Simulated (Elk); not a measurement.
Runs of Elk 11.2.3 (patched build) on LiH. It takes space group Fm-3m (No. 225, cubic). The conventional cell has a = 4.074 Å, b = 4.074 Å, c = 4.074 Å, α = 90.00°, β = 90.00°, γ = 90.00°. Li (site symmetry m-3m) is surrounded by 6 H at 2.04 Å. H (site symmetry m-3m) has 6 Li at 2.04 Å as nearest neighbours. 

| task | level | potentials or basis | band path | tasks | muffin-tin radii | gmaxvr | lmaxapw | rgkmax | gap on the mesh (eV) |
| --- | --- | --- | --- | --- | --- | --- | --- | --- | --- |
| band structure | TB-mBJ | APW+lo | G-X-W-K-G-L-U-W-L-K | [0, 21] | Li 1.8, H 1.4 bohr | 14 | 9 | 8 | (a) |
| single point | PBEsol | APW+lo converged | - | [0, 33, 43, 53] | H 1.4, Li 1.8 bohr | 20 | 10 | 10 | 2.97 |
| single point | PBE | APW+lo | - | [0] | Li 1.8, H 1.4 bohr | 14 | 9 | 8 | 3.20 |
| single point | PBE | APW+lo converged | - | [0, 33, 43, 53] | Li 1.8, H 1.4 bohr | 20 | 10 | 10 | 3.20 |

Alike in all rows: no spin polarisation; cell as given; k mesh 11 × 11 × 11; smearing fermi-dirac 0.05 eV.

Question: Estimate the missing entries.

Answer: (a) 5.22.

Caveats: an odd mesh through Γ misses points on the zone boundary, where band edges often lie (some runs); this is a model potential without an energy functional, so only levels have meaning (some runs); the mesh misses the band edges, which the band path finds closer together (some runs).

Not every run made on this cell is shown here.

Wall times with 2 atoms in the input: TB-mBJ band structure, 12 s on 4 threads of Arm Neoverse V1; PBE single point (2 runs), 8.2 to 45 s each on 4 threads of Arm Neoverse V1; PBEsol single point, 41 s on 4 threads of AMD EPYC 7R43 (Zen 3). Launch command: `OMP_NUM_THREADS=4 elk`. Each time covers all that its run computed. The hosts were shared, so the times are rough.
